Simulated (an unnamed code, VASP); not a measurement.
**MgSn in VASP and in the unnamed code**

Contents of INCAR:

```
PREC = Accurate
ENCUT = 520
EDIFF = 1E-7
ISMEAR = -1
SIGMA = 0.05
LREAL = F
LASPH = T
NELM = 100
ALGO = Normal
ISIF = 2
LWAVE = F
LCHARG = F
GGA = PE
NBANDS = 15
```

File KPOINTS:

```
regular mesh
0
Gamma
  8 8 8
```

File POSCAR:

```
MgSn
1.0
    0.0000000000      2.9766836624      2.9766836624
    2.9766836624      0.0000000000      2.9766836624
    2.9766836624      2.9766836624      0.0000000000
Sn Mg
1 1
Direct
    0.5000000000      0.5000000000      0.5000000000
    0.0000000000      0.0000000000      0.0000000000
```

File input.yaml:

```yaml
crystal:
  lattice:
    - [0.0, 2.9766836624, 2.9766836624]
    - [2.9766836624, 0.0, 2.9766836624]
    - [2.9766836624, 2.9766836624, 0.0]
  atoms:
    - { symbol: Sn, position: [0.5, 0.5, 0.5] }
    - { symbol: Mg, position: [0.0, 0.0, 0.0] }
hamiltonian:
  xc: pbe
  pseudopotentials: { kind: paw }
kpoints:
  mp_grid: { grid: [8, 8, 8] }
scf:
  occupations: { method: fermi_dirac, width: 0.05 }
output:
  forces: true
  stress: true
  eigenvalues: true
  write_density: true
  write_potential: true
  elf: true
  volumetric_format: npy
```

Change from the starting cell: volume scaled by 0.98.

Alike in both runs: task single point; functional PBE; k mesh 8 × 8 × 8; occupations fermi-dirac, width 0.05 eV; no spin polarisation.

```csv
,VASP,unnamed code
version,VASP 6.6.1,unnamed code
potentials or method,"VASP PAW PBE potentials, release 64 (Sn_d, Mg)",unnamed-code PAW
plane-wave cutoff (eV),520,420
valence electrons in the cell,16,24
```

The unnamed code gave:

```
gap on the k mesh at the Fermi level (eV) : none
pressure (GPa)                            : 0.8
```

Task: Estimate VASP's values.

Result: gap on the k mesh at the Fermi level (eV): none; pressure (GPa): 0.7.

A gap of «none» marks a metal or a gap that the smearing closes. The functional is the same, so the differences come from potentials, cutoffs and numerics. The two sets of potentials don't hold the same shells in valence.

Run times:

|  | VASP | unnamed code |
| --- | --- | --- |
| wall time | not given | 0.9 s |
| run on | 1 core | 2 threads |
| processor | AMD EPYC 9R45 (Zen 5) | Arm Neoverse V2 |
| launch command | `mpirun -np 1 vasp_std > vasp.out` | `dft run input.yaml --threads 2 --pin off --max-ram 5120MiB --backend cpu --events-out ev --progress --plain --runs-dir out` |

Each time is that of a single run on a shared host, so it is rough. A run may also have computed things that aren't shown. The unnamed code was a development build.
